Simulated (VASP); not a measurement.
# MnCuO2 (Crednerite) (C2/m) in VASP: a series of runs, part 2 of 2

VASP 6.6.1. Earlier steps stand in the parts before.

### 3 Electric field gradients, PBEsol, collinear spin, ferromagnetic start

The COD entry that gives the cell may itself be a prediction, so a difference from it is no test against experiment.

File INCAR:

```
SYSTEM = MnCuO2
  ALGO = Normal
  EDIFF = 1E-7
  ENCUT = 520
  GGA = PS
  ISIF = 2
  ISMEAR = -1
  ISPIN = 2
  LASPH = .TRUE.
  LCHARG = .FALSE.
  LEFG = .TRUE.
  LMAXMIX = 4
  LORBIT = 11
  LREAL = .FALSE.
  LWAVE = .FALSE.
  MAGMOM = 5 1 0 0
  NELM = 120
  PREC = Accurate
  SIGMA = 0.02
```

File KPOINTS:

```
k-points
0
G
  9 9 4
  0 0 0
```

File POSCAR:

```
MnCuO2
1.0
    2.7650000000     -1.4420000000      0.0000000000
    2.7650000000      1.4420000000      0.0000000000
   -1.4867050749      0.0000000000      5.7075486875
Mn Cu O
1 1 2
Direct
    0.0000000000      0.0000000000      0.0000000000
    0.5000000000      0.5000000000      0.5000000000
    0.4160000000      0.4160000000      0.1430000000
    0.5840000000      0.5840000000      0.8570000000
```

Potentials or basis: VASP PAW PBE potentials, release 64 (Mn_pv, Cu, O).

Started as:

```
$ cat potpaw_PBE.64/Mn_pv/POTCAR potpaw_PBE.64/Cu/POTCAR potpaw_PBE.64/O/POTCAR > POTCAR
$ mpirun -np 1 vasp_std > vasp.out
```

OUTCAR:

```text
SYSTEM = MnCuO2
   EDIFF = 1E-7
   ENCUT = 520
   GGA = PS
   ISIF = 2
   ISMEAR = -1
   ISPIN = 2
   LASPH = .TRUE.
   LORBIT = 11
   LREAL = .FALSE.
   NELM = 120
   PREC = Accurate

 ion  position               nearest neighbor table
   1  0.000  0.000  0.000-   4 1.79   4 1.79   3 1.79   3 1.79   3 2.24   4 2.24
   2  0.500  0.500  0.500-   3 2.04   4 2.04
   3  0.416  0.416  0.143-   1 1.79   1 1.79   2 2.04   1 2.24
   4  0.584  0.584  0.857-   1 1.79   1 1.79   2 2.04   1 2.24

  LATTYP: Found a base centered monoclinic cell.
 ALAT       =     5.5300000000
 B/A-ratio  =     0.5215189873
 C/A-ratio  =     1.0665461121
 COS(beta)  =    -0.2520693582

  Lattice vectors:

 A1 = (   2.7650000000,  -1.4420000000,   0.0000000000)
 A2 = (   2.7650000000,   1.4420000000,   0.0000000000)
 A3 = (  -1.4867050749,   0.0000000000,   5.7075486875)

Analysis of symmetry for initial positions (statically):
=====================================================================
 Subroutine PRICEL returns:
 Original cell was already a primitive cell.

 Routine SETGRP: Setting up the symmetry group for a
 base centered monoclinic supercell.

 Subroutine GETGRP returns: Found  4 space group operations
 (whereof  4 operations were pure point group operations)
 out of a pool of  4 trial point group operations.

[... 1546 lines left out ...]
  in kB      138.8314724    258.9366703     51.6103868      0.0000000      0.0000000   -149.0893018
  external PRESSURE =     149.7928432 kB  Pullay stress =       0.0000000 kB

 VOLUME and BASIS-vectors are now :
 -----------------------------------------------------------------------------
  energy-cutoff  :      520.00
  volume of cell :       45.51
      direct lattice vectors                 reciprocal lattice vectors
     2.765000000 -1.442000000  0.000000000     0.180831826 -0.346740638  0.047103163
     2.765000000  1.442000000  0.000000000     0.180831826  0.346740638  0.047103163
    -1.486705075  0.000000000  5.707548688     0.000000000  0.000000000  0.175206565

 POSITION                                       TOTAL-FORCE (eV/Angst)
 -----------------------------------------------------------------------------------
      0.00000      0.00000      0.00000         0.000000      0.000000      0.000000
      2.02165      0.00000      2.85377         0.000000     -0.000000      0.000000
      2.08788      0.00000      0.81618        -2.740553      0.000000      5.418913
      1.95541      0.00000      4.89137         2.740553      0.000000     -5.418913
 -----------------------------------------------------------------------------------
    total drift:                               -0.000000     -0.000000      0.000000

  FREE ENERGIE OF THE ION-ELECTRON SYSTEM (eV)
  ---------------------------------------------------
  free  energy   TOTEN  =       -27.7637365271 eV

  energy  without entropy=      -27.7620303786  energy(sigma->0) =      -27.76288345

 Electric field gradients (V/A^2)
---------------------------------------------------------------------
 ion       V_xx      V_yy      V_zz      V_xy      V_xz      V_yz
---------------------------------------------------------------------
   1      44.687   -93.074    48.387     0.000    41.245    -0.000
   2       2.609    11.905   -14.514    -0.000    -0.439    -0.000
   3     -22.074    -6.925    28.999    -0.000    -4.314     0.000
   4     -22.074    -6.925    28.999     0.000    -4.314    -0.000
---------------------------------------------------------------------

 Electric field gradients after diagonalization (V/A^2)
 (convention: |V_zz| > |V_xx| > |V_yy|)
----------------------------------------------------------------------
 ion       V_xx      V_yy      V_zz     asymmetry (V_yy - V_xx)/ V_zz
----------------------------------------------------------------------
   1      87.823     5.251   -93.074       0.887
   2      11.905     2.620   -14.525       0.639
   3     -22.435    -6.925    29.361       0.528
   4     -22.435    -6.925    29.361       0.528
----------------------------------------------------------------------

           NMR quadrupolar parameters

 Cq : quadrupolar parameter    Cq=e*Q*V_zz/h
 eta: asymmetry parameters     (V_yy - V_xx)/ V_zz
 Q  : nuclear electric quadrupole moment in mb (millibarn)
----------------------------------------------------------------------
 ion       Cq(MHz)       eta       Q (mb)
----------------------------------------------------------------------
   1      -0.225       0.887       1.000
   2      -0.035       0.639       1.000
   3       0.071       0.528       1.000
   4       0.071       0.528       1.000
----------------------------------------------------------------------

 total charge

# of ion       s       p       d       tot
------------------------------------------
    1        0.373   6.485   5.074  11.932
    2        0.361   0.208   9.210   9.779
    3        1.571   3.489   0.000   5.060
    4        1.571   3.489   0.000   5.060
--------------------------------------------------
tot          3.875  13.671  14.284  31.831

 magnetization (x)

# of ion       s       p       d       tot
------------------------------------------
    1        0.052   0.040   3.302   3.394
    2        0.021   0.012   0.019   0.052
    3        0.008   0.067   0.000   0.075
    4        0.008   0.067   0.000   0.075
--------------------------------------------------
tot          0.089   0.186   3.320   3.595
```

stdout:

```text
POSCAR found type information on POSCAR MnCuO
 POSCAR found :  3 types and       4 ions
 scaLAPACK will be used
 -----------------------------------------------------------------------------
|                                                                             |
|                                                                             |
|     You enforced a specific xc type in the INCAR file but a different       |
|     I HOPE YOU KNOW WHAT YOU ARE DOING!                                     |
|                                                                             |
 -----------------------------------------------------------------------------

 LDA part: xc-table for (Slater+PW92), standard interpolation
 POSCAR, INCAR and KPOINTS ok, starting setup
 FFT: planning ... GRIDC
 FFT: planning ... GRID_SOFT
 FFT: planning ... GRID
 WAVECAR not read
 entering main loop
ion   1

ion   2

ion   3

ion   4
```

Wall time 100 s (1 thread of Intel Xeon 6975P-C (Granite Rapids), shared host); peak memory 0.31 GiB.

Results:

```yaml
Free_energy: -27.7637 eV
Pressure: 15.0 GPa
Largest_force: 6.072 eV/Å
Band_gap_on_the_k_mesh: none (metal or under the smearing width)
Net_moment: 3.80 μB per cell
Site_moments: Mn +3.39; Cu +0.05; O +0.07 μB
Valence_electrons_inside_the_program's_atomic_spheres: Mn 11.93; Cu 9.78; O 5.06
```

Forces in eV/Å, atoms in the order of the input:
```
Mn   0.000  0.000  0.000
Cu   0.000  0.000  0.000
O   -2.741  0.000  5.419
O    2.741  0.000 -5.419
```

Stress tensor (GPa, compression positive):
```
 13.88   0.00 -14.91
  0.00  25.89   0.00
-14.91   0.00   5.16
```

Electric field gradients, principal values (V/Å²):
```csv
atom,Vxx,Vyy,Vzz
1 Mn,5.251,87.823,-93.074
2 Cu,2.620,11.905,-14.525
3 O,-6.925,-22.435,29.361
4 O,-6.925,-22.435,29.361
```

Caveat: the PAW data sets were made with another functional, which shifts forces and pressure a little; the cell's inner coordinates are idealised or old, which leaves forces on the atoms; semilocal functionals often make such compounds metallic where correlation or magnetic order opens a gap, which also shifts bond lengths; only a ferromagnetic start was run, and an antiferromagnetic order may lie lower in energy.
